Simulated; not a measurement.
## V: the effect of functional

The system is V.

```
CELL_PARAMETERS angstrom
2.60429 0.00000 0.00000
-1.30215 2.25538 0.00000
0.00000 0.00000 4.72334
ATOMIC_POSITIONS crystal
V 0.33333 0.66667 0.25000
V 0.66667 0.33333 0.75000
```

This isn't the form of V at room conditions, which is bcc.

Alike in all runs:

* Program: an electronic-structure code
* Task: band structure
* Potentials or basis: all-electron LAPW, scalar-relativistic
* Basis error allowed: 0.001 eV/atom
* k mesh: 12 × 12 × 6
* Occupations: fermi-dirac, width 0.05 eV
* Spin: collinear spin, ferromagnetic start
* Starting moments: [2.0, 2.0] μB

| functional | cutoff | pressure (GPa) |
| --- | --- | --- |
| PBEsol | 262 eV (chosen from the basis error) | ? |
| LDA | 261 eV (chosen from the basis error) | -12.9 |
| r2SCAN | 262 eV (chosen from the basis error) | -3.2 |

What does the run with functional PBEsol give?

Pressure -7.2 GPa.

Caveats: the starting moments weren't kept.

Timing: 3 timed runs behind this (inputs of 2 atoms) needed 17 to 76 s of wall time each, on 2 threads of AMD EPYC 9R45 (Zen 5) or Intel Xeon at 2.5 GHz (Skylake/Cascade Lake). The hosts were shared, so the times are rough. The program was a development build.
